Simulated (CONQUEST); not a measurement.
## HgS under changes of volume

One of the cells (22.170 Å³/atom); the others are scaled copies at fixed shape and fractional positions:

```
CELL_PARAMETERS angstrom
3.97288 0.00000 0.00000
0.00000 3.97288 0.00000
0.00000 0.00000 5.61849
ATOMIC_POSITIONS crystal
Hg 0.00000 0.00000 0.00000
Hg 0.50000 0.50000 0.50000
S 0.00000 0.00000 0.50000
S 0.50000 0.50000 0.00000
```

Measurements of this composition are mostly on another form, of space group No. 152.

| Property | Result |
| --- | --- |
| Program | CONQUEST 1.3 |
| Functional | PBEsol |
| Potentials or basis | PseudoDojo NC PBEsol, DZP, grid of 40 × 40 × 60 points |
| k mesh | 7 × 7 × 5 |
| Occupations | fermi-dirac, width 0.05 eV |
| Spin | no spin polarisation |

```tsv
volume (Å³/atom)	energy over the lowest point (meV/atom)	pressure (GPa)
20.866	0.00	-1.3
21.301	5.40	-2.6
21.736	13.97	-3.7
22.170	?	?
22.605	40.93	-5.8
23.040	57.77	-6.6
```

Question: What does the run at 22.170 Å³/atom give?

Answer: Energy over the lowest point 26.16 meV/atom; pressure -5.0 GPa.

Worked out: A Birch-Murnaghan fit of order 3 (a polynomial in V^(-2/3)) to the other rows has its minimum at 20.56 Å³/atom, just outside them, with B0 = V·E''(V) = 83 GPa and B' = 6.3. It gives 26.14 meV/atom at 22.170 Å³/atom, against the run's 26.16, and -dE/dV = -4.9 GPa, against -5.0.

Energies are extrapolated to zero smearing.

Caveats: the basis of atomic orbitals isn't converged, which shifts pressures, moduli and gaps; the run breaks the cell's symmetry a little.

Time and hardware: 6 timed runs behind this (PBEsol equation of state) took 56 to 69 s of wall time each (median 58 s), on one thread of Intel Xeon Platinum 8259CL (Skylake/Cascade Lake). Launch command: `OMP_NUM_THREADS=1 Conquest`. The hosts were shared with other jobs, which can slow a run.
